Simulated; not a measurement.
# TaSb2: the effect of functional

Crystal: TaSb2.

```
Ta Sb
1.0
     5.13767   -1.84888    0.00000
     5.13767    1.84888    0.00000
    -4.24569    0.00000    7.19933
Ta Sb
2 4
Direct
  0.15114 0.15114 0.18899
  0.84886 0.84886 0.81101
  0.59538 0.59538 0.88969
  0.40462 0.40462 0.11031
  0.85172 0.85172 0.46470
  0.14828 0.14828 0.53530
```

The cell is a database's computed one.

Alike in all runs:

| Quantity | Value |
| --- | --- |
| Program | unnamed code |
| Task | projected density of states |
| Potentials or basis | built-in PAW |
| k mesh | 8 × 8 × 4 |
| Occupations | fermi-dirac, width 0.05 eV |
| Spin | no spin polarisation |

```csv
functional,cutoff,pressure (GPa),largest force (eV/Å)
LDA,420 eV (not typed: the program's choice for these potentials),-5.4,0.17
PBEsol,420 eV (not typed: the program's choice for these potentials),-3.0,0.10
r2SCAN,500 eV (not typed: the program's choice for these potentials),?,?
```

**Question.** What does the run with functional r2SCAN give?

**Answer.** Pressure -0.3 GPa; largest force 0.07 eV/Å.

Caveats: the PAW data sets come from PBE, with cores solved anew for the run's functional, which leaves a small shift of forces and pressure; the density of states is complete only up to the lowest level of the last band computed.

Run times: 3 timed runs behind this (inputs of 6 atoms) took 72 s to 2.3 min of wall time each, on 2 threads of Arm Neoverse V1. Launch command: `dft run input.yaml --threads 2 --pin off --max-ram 5632MiB --backend cpu --events-out ev --progress --plain --runs-dir out`. The hosts were shared, so the times are rough. The program was a development build.
